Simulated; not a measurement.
## Al2O3 (R-3), an elastic constant from a strain scan

Computed with an electronic-structure code, DFT LDA, scalar-relativistic, plane waves, PAW. Cutoff 420 eV, Γ-centred 6×6×6 k-points, Gaussian smearing of 0.05 eV. No spin polarisation. Energies are free energies at this smearing, counted from the undisturbed cell; pressure is positive in compression.

Reference structure (relaxed at this level; this form isn't the usual structure):

```yaml
crystal:
  lattice:
    - [2.38566, 1.37736, 4.43090]
    - [-2.38566, 1.37736, 4.43090]
    - [0.00000, -2.75473, 4.43090]
  atoms:
    - { symbol: Al, position: [0.00000, 0.00000, 0.00000] }
    - { symbol: Al, position: [0.50000, 0.50000, 0.50000] }
    - { symbol: Al, position: [0.69367, 0.69367, 0.69367] }
    - { symbol: Al, position: [0.30633, 0.30633, 0.30633] }
    - { symbol: O, position: [0.39552, 0.10868, 0.72085] }
    - { symbol: O, position: [0.89132, 0.27915, 0.60448] }
    - { symbol: O, position: [0.27915, 0.60448, 0.89132] }
    - { symbol: O, position: [0.72085, 0.39552, 0.10868] }
    - { symbol: O, position: [0.10868, 0.72085, 0.39552] }
    - { symbol: O, position: [0.60448, 0.89132, 0.27915] }
```

The cell is strained by ε times the Voigt pattern (1, 1, 0, 0, 0, 0) (xx, yy, zz, yz, xz, xy; engineering shear) with fractional coordinates fixed. The cell holds 10 atoms in V0 = 87.36 Å³. The stress column is τ = (1/V0) dE/dε, got from the stress tensor σ (compression positive) at each point as −det(1 + εP) σ : P(1 + εP)⁻¹, with P the pattern as a tensor.

```csv
ε,ΔE (meV/atom),τ (GPa)
-0.0600,150.917,-99.244
-0.0450,81.760,-70.377
-0.0300,34.957,-44.382
-0.0150,8.429,-20.996
0.0000,0.000,0.021
0.0150,7.859,18.895
0.0300,30.358,35.816
0.0450,65.994,50.962
0.0525,88.239,57.923
0.0600,?,?
```

Question: Which combination of elastic constants does this scan measure, and how large is it?

Answer: For small ε, τ = τ0 + Kε with K = pᵀCp, which for this pattern is C11 + C22 + 2 C12 in the Cartesian frame shown. The parabola through τ at ε = -0.0150, 0 and 0.0150 has slope K = 1330 GPa at zero. The energies per cell, E = NΔE, of the same two points give K = 2[E(ε₊)/ε₊ − E(ε₋)/ε₋]/[(ε₊ − ε₋)V0] = 1328 GPa, in agreement. These are clamped-ion values.

Question: Predict the withheld row at ε = 0.0600 from the harmonic law, and compare.

Answer: ΔE = V0(τ0 ε + Kε²/2)/N = 130.569 meV/atom and τ = 79.80 GPa. The calculation gives 113.273 meV/atom and 64.50 GPa: the energy lies 13 % below the harmonic value, as bonds soften when stretched.

Forces appear on the atoms along this scan, and letting them relax would lower the energy and soften the response.

Cost: 10 of the runs behind this (LDA single point; inputs of 10 atoms) needed 2.3 to 3.6 s of wall time each (median 3 s), on 2 threads of AMD EPYC 7R43 (Zen 3) or virtual AMD Turin (Zen 5). Launch command: `dft run input.yaml --threads 2 --pin off --max-ram 5120MiB --backend cpu --events-out ev --progress --plain --runs-dir out`. The hosts were shared, so the times are rough. The program was a development build.
